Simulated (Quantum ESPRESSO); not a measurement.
The system is CsH.

```
CELL_PARAMETERS angstrom
0.00000 3.18800 3.18800
3.18800 0.00000 3.18800
3.18800 3.18800 0.00000
ATOMIC_POSITIONS crystal
Cs 0.00000 0.00000 0.00000
H 0.50000 0.50000 0.50000
```

```yaml
Program: Quantum ESPRESSO 7.5
Task: single point
Functional: PBE
Potentials_or_basis: SSSP 1.3 efficiency PBE
Cutoff: 816 eV
Density_cutoff: 6531 eV
k_mesh: 7 × 7 × 7
Occupations: fermi-dirac, width 0.05 eV
Spin: no spin polarisation
```

On this cell: pressure 0.2 GPa; largest force zero by symmetry; band gap on the k mesh 2.58 eV, direct.

The same run follows on a disturbed copy (atoms moved at random, drawn with an rms of 0.05 Å):

```
Cs H
1.0
     0.00000    3.18800    3.18800
     3.18800    0.00000    3.18800
     3.18800    3.18800    0.00000
Cs H
1 1
Direct
  0.00209 0.00962 0.00221
  0.50240 0.49244 0.50701
```

What changes?

The energy moves by +0.6 meV/atom; pressure 0.2 GPa; largest force 0.035 eV/Å; band gap on the k mesh 2.58 eV, direct.

Forces on the atoms (eV/Å):
```
Cs  -0.020  0.008 -0.027
H    0.020 -0.008  0.027
```

Caveats: spin-orbit coupling is left out, which moves the levels of the heavy elements; an odd mesh through Γ misses points on the zone boundary, where band edges often lie.

Of two timed runs behind this (PBE single point; inputs of 2 atoms), the shorter needed 18 s of wall time and the longer 84 s, on one thread of Arm Neoverse V2. Launch command of the longer: `OMP_NUM_THREADS=1 pw.x -in pw.in > pw.out`. The hosts were shared, so the times are rough.
